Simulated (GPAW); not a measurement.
# SiO2 (P4_2/mnm) in GPAW: convergence with k mesh

Aim: find how far k mesh must go before the results for SiO2 settle, at PBE. This setting moves, with any that are tied to it; all else stays.

All numbers are computed with GPAW 26.7.0; they aren't measurements. Logs are shortened: lines on timing, memory, paths and dates and some standing lists are left out, and cuts for length are marked. The log counts tension as positive stress, the text compression.

### 1 Starting point

It takes space group P4_2/mnm (No. 136, tetragonal). Conventional cell: a = 4.233 Å, b = 4.233 Å, c = 2.693 Å, α = 90.00°, β = 90.00°, γ = 90.00°. Si (site symmetry mmm) is surrounded by 6 O at 1.78 to 1.84 Å. O (site symmetry m2m) is surrounded by 3 Si at 1.78 to 1.84 Å.

The cell comes from a database or a generator and needn't be the stable form of this composition.

### 2 With k mesh 2 × 2 × 2

The input, run.py:

```python
from ase.dft.bandgap import bandgap
from ase.io import read, write
from ase.units import GPa
from gpaw import GPAW, PW

atoms = read('POSCAR')

calc = GPAW(mode=PW(800),
            xc='PBE',
            kpts={'size': (2, 2, 2), 'gamma': True},
            occupations={'name': 'fermi-dirac', 'width': 0.05},
            nbands=30,
            convergence={'density': 1e-05, 'energy': 1e-05},
            maxiter=100,
            txt='gpaw.txt')
atoms.calc = calc
energy = atoms.get_potential_energy()
forces = atoms.get_forces()
stress = atoms.get_stress()
calc.write('gs.gpw')
write('result.traj', atoms)
print(f'Energy: {energy:.6f} eV')
print('Forces (eV/A):')
print(forces.round(4))
print('Stress (GPa):', (stress / GPa).round(3))
print('Fermi level:', round(calc.get_fermi_level(), 4), 'eV')
print(f'Gap: {bandgap(calc)[0]:.4f} eV, direct: {bandgap(calc, direct=True)[0]:.4f} eV')
```

The input, POSCAR:

```
SiO2
1.0
    4.2331690000      0.0000000000      0.0000000000
    0.0000000000      4.2331690000      0.0000000000
    0.0000000000      0.0000000000      2.6934950000
Si O
2 4
Direct
    0.0000000000      0.0000000000      0.0000000000
    0.5000000000      0.5000000000      0.5000000000
    0.8068390000      0.1931610000      0.5000000000
    0.3068390000      0.3068390000      0.0000000000
    0.1931610000      0.8068390000      0.5000000000
    0.6931610000      0.6931610000      0.0000000000
```

Potentials or basis: GPAW PAW data sets (gpaw-data 1.2.1), pw.

On the command line:

```
OMP_NUM_THREADS=1 python run.py
```

gpaw.txt:

```text
__  _  _
 | _ |_)|_||  |
 |__||  | ||/\| - 26.7.0

Input parameters:
  mode=PW(ecut=800.0),
  convergence={'density': 1e-05, 'energy': 1e-05},
  kpts=MonkhorstPack(size=(2, 2, 2), gamma=True),
  maxiter=100,
  nbands=30,
  occupations=Occupations(name='fermi-dirac', width=0.05),
  xc=XC(name='PBE')

Diagonalizing LCAO Hamiltonian
Converting LCAO to pw mode
    .---------.
   /|         |
  / |O        |
 *  .--Si-----.
 | /      O  /
 |/  O      /
 Si--------*

Atoms  # Å, Bohr magnetons
|   | symbol |        x |        y |        z |    initial magnetic moments |
|---|--------|----------|----------|----------|-----------------------------|
| 0 |     Si | 0.000000 | 0.000000 | 0.000000 | ( 0.0000,  0.0000,  0.0000) |
| 1 |     Si | 2.116585 | 2.116585 | 1.346747 | ( 0.0000,  0.0000,  0.0000) |
| 2 |      O | 3.415486 | 0.817683 | 1.346747 | ( 0.0000,  0.0000,  0.0000) |
| 3 |      O | 1.298901 | 1.298901 | 0.000000 | ( 0.0000,  0.0000,  0.0000) |
| 4 |      O | 0.817683 | 3.415486 | 1.346747 | ( 0.0000,  0.0000,  0.0000) |
| 5 |      O | 2.934268 | 2.934268 | 0.000000 | ( 0.0000,  0.0000,  0.0000) |

Unit cell  # Å
| periodic |        x |        y |        z |  lengths |    angles |
|----------|----------|----------|----------|----------|-----------|
|      yes | 4.233169 | 0.000000 | 0.000000 | 4.233169 | 90.000000 |
|      yes | 0.000000 | 4.233169 | 0.000000 | 4.233169 | 90.000000 |
|      yes | 0.000000 | 0.000000 | 2.693495 | 2.693495 | 90.000000 |

Number of symmetries: 8
Symmetry operations  # r_c * U_cc + t_c -> r_c
|   | kind |            matrix            |
|---|------|------------------------------|
| 0 |  E   |  1, 0, 0,  0, 1, 0,  0, 0, 1 |
| 1 |  σ   |  1, 0, 0,  0, 1, 0,  0, 0,-1 |
| 2 |  σ   |  0, 1, 0,  1, 0, 0,  0, 0, 1 |
| 3 |  C2  |  0, 1, 0,  1, 0, 0,  0, 0,-1 |
| 4 |  σ   |  0,-1, 0, -1, 0, 0,  0, 0, 1 |
| 5 |  C2  |  0,-1, 0, -1, 0, 0,  0, 0,-1 |
| 6 |  C2  | -1, 0, 0,  0,-1, 0,  0, 0, 1 |
| 7 |  i   | -1, 0, 0,  0,-1, 0,  0, 0,-1 |

BZ-sampling:
[... 104 lines left out ...]
  History deletion threshold: 6.0
  Fourier metric: weight=20.0, sigma=0.015

occupation numbers:
  Fermi-Dirac:
    width: 0.0500  # eV

poisson solver:
  ecut: 6400.0  # eV

xc functional:
  name: PBE with 2 nearest neighbor stencil

convergence criteria:
- Maximum integral of absolute [dens]ity change: 1e-05 electrons / valence electron
- Maximum [total energy] change in last 3 cyles: 1e-05 eV / valence electron
- Maximum integral of absolute [eigenst]ate change: 4e-08 eV^2 / valence electron
maximum number of iterations: 100

SCF iterations
|iter     | |      energy | eigst |  dens |
|---------|-|-------------|-------|-------|
|iter:   1| |  -50.375751 | +0.22 |       |
|iter:   2| |  -49.265103 | -2.02 | -0.74 |
|iter:   3| |  -45.911961 | -0.97 | -0.79 |
|iter:   4| |  -45.986697 | -3.10 | -1.40 |
|iter:   5| |  -46.016798 | -3.58 | -1.72 |
|iter:   6| |  -46.016879 | -5.47 | -3.03 |
|iter:   7| |  -46.016894c| -6.72 | -3.48 |
|iter:   8| |  -46.016893c| -7.39 | -4.06 |
|iter:   9| |  -46.016894c| -8.42c| -4.47 |
|iter:  10| |  -46.016894c| -8.67c| -5.19c|

Converged in 10 steps
Energy contributions relative to reference atoms: (reference = -23936.097705)

Energy contributions:
  Kinetic:          42.253481
  Coulomb:         -35.513481
  Zero:              0.847013
  External:          0.000000
  Xc:              -53.603906
  Entropy:          -0.000000
  Spinorbit:         0.000000
  ----------------------------
  Free energy:     -46.016894
  Extrapolated:    -46.016894

dipole moment: (-9.021170, -9.021170, -20.787837)  # |e|*Ang

Fermi level: 9.331
Eigenvalues  # (at kpt = [0.000, 0.000, 0.000])
| band index |      eig [eV] | occ [0-2] |
|------------|---------------|-----------|
|          0 |       -13.929 |     2.000 |
|        ... |               |           |
|          8 |         3.059 |     2.000 |
|          9 |         3.323 |     2.000 |
|         10 |         5.266 |     2.000 |
|         11 |         5.266 |     2.000 |
|         12 |         5.815 |     2.000 |
|         13 |         7.455 |     2.000 |
[... 8 lines left out ...]
|         22 |        22.005 |     0.000 |
|         23 |        22.005 |     0.000 |
|        ... |               |           |
|         29 |        26.090 |     0.000 |

Gap: 5.027 eV
Transition (v -> c):
  (s=0, k=0, n=15, [0.00, 0.00, 0.00]) -> (s=0, k=0, n=16, [0.00, 0.00, 0.00])
No difference between direct/indirect transitions

Forces  # eV/Ang
|        x |        y |       z |
|----------|----------|---------|
| -0.00000 |  0.00000 | 0.00000 |  # Si   0
| -0.00000 |  0.00000 | 0.00000 |  # Si   1
| -0.01918 |  0.01918 | 0.00000 |  # O    2
| -0.01925 | -0.01925 | 0.00000 |  # O    3
|  0.01918 | -0.01918 | 0.00000 |  # O    4
|  0.01925 |  0.01925 | 0.00000 |  # O    5

Stress tensor  # eV/Ang^3
|        x |        y |         z |
|----------|----------|-----------|
| 0.007060 | 0.000000 |  0.000000 |
| 0.000000 | 0.007060 |  0.000000 |
| 0.000000 | 0.000000 | -0.103479 |

# Writing to gs.gpw (mode='')
```

stdout:

```text
Energy: -46.016894 eV
Forces (eV/A):
[[-0.      0.      0.    ]
 [-0.      0.      0.    ]
 [-0.0192  0.0192  0.    ]
 [-0.0192 -0.0192  0.    ]
 [ 0.0192 -0.0192  0.    ]
 [ 0.0192  0.0192  0.    ]]
Stress (GPa): [  1.131   1.131 -16.579   0.      0.      0.   ]
Fermi level: 9.3312 eV
Gap: 5.0273 eV, direct: 5.0273 eV
```

It took 11 s on 1 thread of Arm Neoverse V1, shared host; peak memory 0.19 GiB.

What came out:

```
Free energy            : -46.0169 eV
Pressure               : 4.8 GPa
Largest force          : 0.027 eV/Å
Band gap on the k mesh : 5.03 eV, direct
```

### 3 With k mesh 2 × 2 × 3

run.py, as its differences from that of step 2:

```diff
@@ -9,3 +9,3 @@
             xc='PBE',
-            kpts={'size': (2, 2, 2), 'gamma': True},
+            kpts={'size': (2, 2, 3), 'gamma': True},
             occupations={'name': 'fermi-dirac', 'width': 0.05},
```

POSCAR is that of step 2.

Potentials or basis: GPAW PAW data sets (gpaw-data 1.2.1), pw.

On the command line:

```
OMP_NUM_THREADS=1 python run.py
```

Wall time 11 s (1 thread of Arm Neoverse V1, shared host); peak memory 0.19 GiB.

What came out:

```yaml
Free_energy: -46.7315 eV
Pressure: 3.6 GPa
Largest_force: 0.076 eV/Å
Band_gap_on_the_k_mesh: 5.06 eV, direct
```

### 4 With k mesh 3 × 3 × 4

run.py, as its differences from that of step 3:

```diff
@@ -9,3 +9,3 @@
             xc='PBE',
-            kpts={'size': (2, 2, 3), 'gamma': True},
+            kpts={'size': (3, 3, 4), 'gamma': True},
             occupations={'name': 'fermi-dirac', 'width': 0.05},
```

POSCAR is that of step 3.

On the command line:

```
OMP_NUM_THREADS=1 python run.py
```

Wall time 18 s (1 thread of Arm Neoverse V1, shared host); peak memory 0.2 GiB.

What came out:

```yaml
Free_energy: -46.8318 eV
Pressure: 3.6 GPa
Largest_force: 0.092 eV/Å
Band_gap_on_the_k_mesh: 5.07 eV, direct
```

### 5 With k mesh 3 × 3 × 5

run.py, as its differences from that of step 4:

```diff
@@ -9,3 +9,3 @@
             xc='PBE',
-            kpts={'size': (3, 3, 4), 'gamma': True},
+            kpts={'size': (3, 3, 5), 'gamma': True},
             occupations={'name': 'fermi-dirac', 'width': 0.05},
```

POSCAR is that of step 4.

On the command line:

```
OMP_NUM_THREADS=1 python run.py
```

Wall time 18 s (1 thread of Arm Neoverse V1, shared host); peak memory 0.19 GiB.

Results (log left out):

| Item | Value |
| --- | --- |
| Free energy | -46.8440 eV |
| Pressure | 3.6 GPa |
| Largest force | 0.092 eV/Å |
| Band gap on the k mesh | 5.07 eV, direct |

### 6 With k mesh 4 × 4 × 6

run.py, as its differences from that of step 5:

```diff
@@ -9,3 +9,3 @@
             xc='PBE',
-            kpts={'size': (3, 3, 5), 'gamma': True},
+            kpts={'size': (4, 4, 6), 'gamma': True},
             occupations={'name': 'fermi-dirac', 'width': 0.05},
```

POSCAR is that of step 5.

Potentials or basis: GPAW PAW data sets (gpaw-data 1.2.1), pw.

On the command line:

```
OMP_NUM_THREADS=1 python run.py
```

It took 38 s on 1 thread of Arm Neoverse V1, shared host; peak memory 0.22 GiB.

The run converged. Its results:

| Item | Value |
| --- | --- |
| Free energy | -46.8469 eV |
| Pressure | 3.6 GPa |
| Largest force | 0.092 eV/Å |
| Band gap on the k mesh | 5.07 eV, direct |

### 7 With k mesh 5 × 5 × 7

run.py, as its differences from that of step 6:

```diff
@@ -9,3 +9,3 @@
             xc='PBE',
-            kpts={'size': (4, 4, 6), 'gamma': True},
+            kpts={'size': (5, 5, 7), 'gamma': True},
             occupations={'name': 'fermi-dirac', 'width': 0.05},
```

POSCAR is that of step 6.

On the command line:

```
OMP_NUM_THREADS=1 python run.py
```

Run time: 50 s. Hardware: 1 thread of Arm Neoverse V1, shared host; peak memory 0.23 GiB.

The run converged. Its results:

```
Free energy            : -46.8474 eV
Pressure               : 3.6 GPa
Largest force          : 0.092 eV/Å
Band gap on the k mesh : 5.07 eV, direct
```

### 8 With k mesh 6 × 6 × 9

run.py, as its differences from that of step 7:

```diff
@@ -9,3 +9,3 @@
             xc='PBE',
-            kpts={'size': (5, 5, 7), 'gamma': True},
+            kpts={'size': (6, 6, 9), 'gamma': True},
             occupations={'name': 'fermi-dirac', 'width': 0.05},
```

POSCAR is that of step 7.

On the command line:

```
OMP_NUM_THREADS=1 python run.py
```

Wall time 87 s (1 thread of Arm Neoverse V1, shared host); peak memory 0.28 GiB.

Results (log left out):

```
Free energy            : -46.8475 eV
Pressure               : 3.6 GPa
Largest force          : 0.092 eV/Å
Band gap on the k mesh : 5.07 eV, direct
```

### 9 With k mesh 7 × 7 × 11

run.py, as its differences from that of step 8:

```diff
@@ -9,3 +9,3 @@
             xc='PBE',
-            kpts={'size': (6, 6, 9), 'gamma': True},
+            kpts={'size': (7, 7, 11), 'gamma': True},
             occupations={'name': 'fermi-dirac', 'width': 0.05},
```

POSCAR is that of step 8.

Potentials or basis: GPAW PAW data sets (gpaw-data 1.2.1), pw.

On the command line:

```
OMP_NUM_THREADS=1 python run.py
```

Wall time 2.1 min (1 thread of Arm Neoverse V1, shared host); peak memory 0.34 GiB.

Results (log left out):

```
Free energy            : -46.8475 eV
Pressure               : 3.6 GPa
Largest force          : 0.092 eV/Å
Band gap on the k mesh : 5.07 eV, direct
```

### 10 With k mesh 9 × 9 × 13

run.py, as its differences from that of step 9:

```diff
@@ -9,3 +9,3 @@
             xc='PBE',
-            kpts={'size': (7, 7, 11), 'gamma': True},
+            kpts={'size': (9, 9, 13), 'gamma': True},
             occupations={'name': 'fermi-dirac', 'width': 0.05},
```

POSCAR is that of step 9.

On the command line:

```
OMP_NUM_THREADS=1 python run.py
```

It took 3.6 min on 1 thread of Arm Neoverse V1, shared host; peak memory 0.49 GiB.

Results (log left out):

| Item | Value |
| --- | --- |
| Free energy | -46.8475 eV |
| Pressure | 3.6 GPa |
| Largest force | 0.092 eV/Å |
| Band gap on the k mesh | 5.07 eV, direct |

### 11 Result

```
    k mesh  energy less the tightest run, at zero smearing (meV/atom)  pressure (GPa)  largest force (eV/Å)  gap on the mesh (eV)  SCF cycles  CPU time (s)  peak memory (GiB)
 2 × 2 × 2                                                     138.43            4.77                 0.027                 5.027          10            11               0.19
 2 × 2 × 3                                                      19.34            3.60                 0.076                 5.060          10            11               0.19
 3 × 3 × 4                                                       2.61            3.59                 0.092                 5.068          10            18                0.2
 3 × 3 × 5                                                       0.59            3.58                 0.092                 5.069          10            18               0.19
 4 × 4 × 6                                                       0.09            3.59                 0.092                 5.070          10            38               0.22
 5 × 5 × 7                                                       0.02            3.60                 0.092                 5.070          10            50               0.23
 6 × 6 × 9                                                       0.00            3.60                 0.092                 5.070          10            87               0.28
7 × 7 × 11                                                       0.00            3.60                 0.092                 5.070          10           130               0.34
9 × 9 × 13                                                       0.00            3.60                 0.092                 5.070          10           220               0.49
```

Against the tightest run, the energy stays within 1 meV/atom from 3 × 3 × 5 on; the pressure stays within 0.1 GPa from 2 × 2 × 3 on; the largest force stays within 0.005 eV/Å from 3 × 3 × 4 on; the gap on the mesh stays within 0.01 eV from 3 × 3 × 4 on. Meshes of other sizes hit other points, so gaps and Fermi surfaces needn't settle smoothly. The tightest run that finished is the yardstick and may itself not be fully converged.

Caveats: an odd mesh through Γ misses points on the zone boundary, where band edges often lie.
